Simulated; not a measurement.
Crystal: TiSe2.

```
Se Ti
1.0
     3.53600    0.00000    0.00000
    -1.76800    3.06227    0.00000
     0.00000    0.00000    6.00400
Se Ti
2 1
Direct
  0.66667 0.33333 0.74480
  0.33333 0.66667 0.25520
  0.00000 0.00000 0.00000
```

Base run:

```yaml
Program: an electronic-structure code
Functional: PBEsol
Potentials_or_basis: all-electron LAPW, scalar-relativistic
Cutoff: 248 eV (chosen from the basis error)
Basis_error_allowed: 0.002 eV/atom
k_mesh: 9 × 9 × 5
Occupations: fermi-dirac, width 0.05 eV
Spin: no spin polarisation
```

Its results: pressure -2.3 GPa; largest force 0.096 eV/Å.

Task: The run is repeated on the same cell with these changes: potentials or basis from all-electron LAPW, scalar-relativistic to all-electron LAPW, non-relativistic. What comes out?

Result: Pressure -1.9 GPa; largest force 0.051 eV/Å.

Caveats: this functional lacks dispersion, which binds the layers, so the pressure and a relaxed spacing across them are unreliable; relativity is left out, which matters for the heavier elements (some runs).

Time and hardware: of two timed runs behind this (PBEsol band structure; inputs of 3 atoms), the shorter took 27 s of wall time and the longer 28 s, on 2 threads of Intel Xeon at 2.5 GHz (Skylake/Cascade Lake). The hosts were shared, so the times are rough. The program was a development build.
